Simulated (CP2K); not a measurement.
A run of CP2K 2026.2 is set up as follows.

inte_bands.inp

```
&GLOBAL
  PROJECT inte_bands
  RUN_TYPE ENERGY_FORCE
  PRINT_LEVEL LOW
&END GLOBAL
&FORCE_EVAL
  METHOD QS
  STRESS_TENSOR ANALYTICAL
  &DFT
    BASIS_SET_FILE_NAME BASIS_MOLOPT_UZH
    POTENTIAL_FILE_NAME GTH_POTENTIALS
    &MGRID
      CUTOFF 450
      REL_CUTOFF 60
      NGRIDS 4
    &END MGRID
    &QS
      METHOD GPW
      EPS_DEFAULT 1.0E-10
    &END QS
    &KPOINTS
      SCHEME MONKHORST-PACK 7 7 7
      GAMMA_CENTERED T
      SYMMETRY T
      SYMMETRY_BACKEND SPGLIB
    &END KPOINTS
    &SCF
      SCF_GUESS ATOMIC
      EPS_SCF 1.0E-6
      MAX_SCF 100
      ADDED_MOS 10
      CHOLESKY OFF
      EPS_EIGVAL 1.0E-7
      &DIAGONALIZATION ON
        ALGORITHM STANDARD
      &END DIAGONALIZATION
      &MIXING ON
        METHOD BROYDEN_MIXING
        ALPHA 0.4
        BETA 1.5
        NBUFFER 8
      &END MIXING
      &SMEAR ON
        METHOD FERMI_DIRAC
        ELECTRONIC_TEMPERATURE [K] 580.226
      &END SMEAR
    &END SCF
    &XC
      &XC_FUNCTIONAL
        &LDA_X
        &END LDA_X
        &LDA_C_PW
        &END LDA_C_PW
      &END XC_FUNCTIONAL
    &END XC
    &PRINT
      &KPOINTS ON
      &END KPOINTS
      &MULLIKEN ON
      &END MULLIKEN
      &MO ON
        ENERGIES T
        OCCUPATION_NUMBERS T
        &EACH
          QS_SCF 0
        &END EACH
        ADD_LAST NUMERIC
      &END MO
      &BAND_STRUCTURE
        FILE_NAME bands.bs
        ADDED_MOS 6
        &KPOINT_SET
          UNITS B_VECTOR
          NPOINTS 8
          SPECIAL_POINT GAMMA 0.00000000 0.00000000 0.00000000
          SPECIAL_POINT X 0.00000000 0.50000000 0.00000000
          SPECIAL_POINT M 0.50000000 0.50000000 0.00000000
          SPECIAL_POINT GAMMA 0.00000000 0.00000000 0.00000000
          SPECIAL_POINT R 0.50000000 0.50000000 0.50000000
          SPECIAL_POINT X 0.00000000 0.50000000 0.00000000
        &END KPOINT_SET
        &KPOINT_SET
          UNITS B_VECTOR
          NPOINTS 8
          SPECIAL_POINT M 0.50000000 0.50000000 0.00000000
          SPECIAL_POINT R 0.50000000 0.50000000 0.50000000
        &END KPOINT_SET
      &END BAND_STRUCTURE
    &END PRINT
  &END DFT
  &SUBSYS
    &CELL
      ABC 3.8823560000 3.8823560000 3.8823560000
      ALPHA_BETA_GAMMA 90.0000000000 90.0000000000 90.0000000000
      PERIODIC XYZ
    &END CELL
    &COORD
      SCALED
      Te  0.5000000000 0.5000000000 0.5000000000
      In  0.0000000000 0.0000000000 0.0000000000
    &END COORD
    &KIND Te
      BASIS_SET TZVP-MOLOPT-PBE-GTH-q6
      POTENTIAL GTH-PADE-q6
    &END KIND
    &KIND In
      BASIS_SET TZVP-MOLOPT-PBE-GTH-q13
      POTENTIAL GTH-PADE-q13
    &END KIND
    &PRINT
      &ATOMIC_COORDINATES ON
      &END ATOMIC_COORDINATES
      &CELL ON
      &END CELL
    &END PRINT
  &END SUBSYS
  &PRINT
    &FORCES ON
    &END FORCES
    &STRESS_TENSOR ON
    &END STRESS_TENSOR
  &END PRINT
&END FORCE_EVAL
```

Potentials or basis: GTH_POTENTIALS Te GTH-PADE-q6, In GTH-PADE-q13; TZVP-MOLOPT-PBE-GTH basis.

The run is started by

```console
$ OMP_NUM_THREADS=1 cp2k.psmp -i inte_bands.inp -o inte_bands.out
```

(1) Estimate the pressure.

(2) Predict the Mulliken charges.

Answers

(1) -3.3 GPa.

(2) Te +0.15; In -0.15 e.

Caveat: the basis of atomic orbitals isn't converged, which shifts pressures, moduli and gaps.

Time and hardware: the LDA band structure behind this (2 atoms in its input) needed 24 s of wall time on one thread of Arm Neoverse V2. The host was shared, so the time is rough.
